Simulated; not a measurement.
**RbCl, one cell by several methods**

```
Rb Cl
1.0
     3.81916    0.00000    0.00000
     0.00000    3.81916    0.00000
     0.00000    0.00000    3.59232
Rb Cl
1 1
Direct
  0.00000 0.00000 0.00000
  0.50000 0.50000 0.50000
```

Atoms are numbered in the order listed.

The cell comes from COD entry 1011313, which wasn't checked; take it as a given geometry. The listed cell was then made from it by scaling, straining or moving an atom.

All numbers are computed: DFT, PBE, PAW with the program's default frozen-core files, scalar-relativistic; DFT, PBE, all-electron LAPW, scalar-relativistic.

For PAW: a Γ-centred 7×7×7 k mesh, Fermi–Dirac smearing of 0.02 eV, cutoff 420 eV, no spin polarisation. LAPW targets a basis error of 0.5 meV/atom. The runs share mesh, smearing and spin set-up. Plane-wave (PAW) pressures include the program's estimate of the Pulay term.

Stress and pressure are positive in compression.

The change that made this cell: z strained by -4 % at fixed volume.

PAW results:

```tsv
quantity	PAW
pressure (GPa)	5.46
stress xx (GPa)	4.59
stress zz (GPa)	7.21
band gap (eV)	5.468
```

Task: What does full-potential LAPW give for the same quantities?

Result: 
```json
{"quantity": "pressure (GPa)", "LAPW": "5.46"}
{"quantity": "stress xx (GPa)", "LAPW": "4.59"}
{"quantity": "stress zz (GPa)", "LAPW": "7.21"}
{"quantity": "band gap (eV)", "LAPW": "5.468"}
```

Of two timed runs behind this (inputs of 2 atoms), the shorter took 2.6 s of wall time and the longer 6.4 s, on one thread of Arm Neoverse V2 (where recorded). Some hosts were shared, so the times are rough. The program was a development build.
